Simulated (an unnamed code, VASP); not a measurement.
# MoS2: VASP and the unnamed code over several settings

```
CELL_PARAMETERS angstrom
1.58550 0.91539 6.11500
-1.58550 0.91539 6.11500
0.00000 -1.83078 6.11500
ATOMIC_POSITIONS crystal
Mo 0.00000 0.00000 0.00000
S 0.25000 0.25000 0.25000
S 0.75000 0.75000 0.75000
```

Measurements of this composition are mostly on another form, of space group No. 194.

Single points on this cell with VASP 6.6.1 and the unnamed code. Each row is one pair of runs. Alike in all rows: spin: off; k mesh: 10 × 10 × 10; the unnamed code's potentials, cutoff: unnamed-code PAW, 420 eV.

```csv
level,smearing,"VASP's potentials, cutoff","gap on the k mesh at the Fermi level (eV), VASP","gap on the k mesh at the Fermi level (eV), the unnamed code","pressure (GPa), VASP","pressure (GPa), the unnamed code","largest component of the traceless stress (GPa), VASP","largest component of the traceless stress (GPa), the unnamed code"
PBE,"fermi-dirac, width 0.05 eV","VASP PAW PBE potentials, release 64 (Mo_sv, S), 520 eV",none,none,7.8,7.9,2.93,2.92
PBEsol,"gaussian, width 0.1 eV","VASP PAW PBE potentials, release 64 (Mo, S), 500 eV",none,none,3.2,2.9,3.91,3.47
PBE,"gaussian, width 0.1 eV","VASP PAW PBE potentials, release 64 (Mo, S), 500 eV",none,none,8.0,7.9,3.38,2.94
```

Pressure (GPa): the two programs differ by at most 0.35; largest component of the traceless stress (GPa): the two programs differ by at most 0.446.

A gap of «none» marks a metal or a gap that the smearing closes.

Caveats: the PAW data sets were made with another functional, which shifts forces and pressure a little (VASP); the PAW data sets come from PBE, with cores solved anew for the run's functional, which leaves a small shift of forces and pressure (unnamed code).

The runs don't all hold the same shells in valence.

Wall times: PBE single point in the unnamed code (2 runs), 3 to 7 s each on 1 to 2 threads; PBEsol single point in the unnamed code, 6.8 s on one thread. They ran on various Arm Neoverse and Intel Xeon processors. The times give a sense of scale, and aren't a controlled comparison. The hosts were shared, and the unnamed code was a development build.
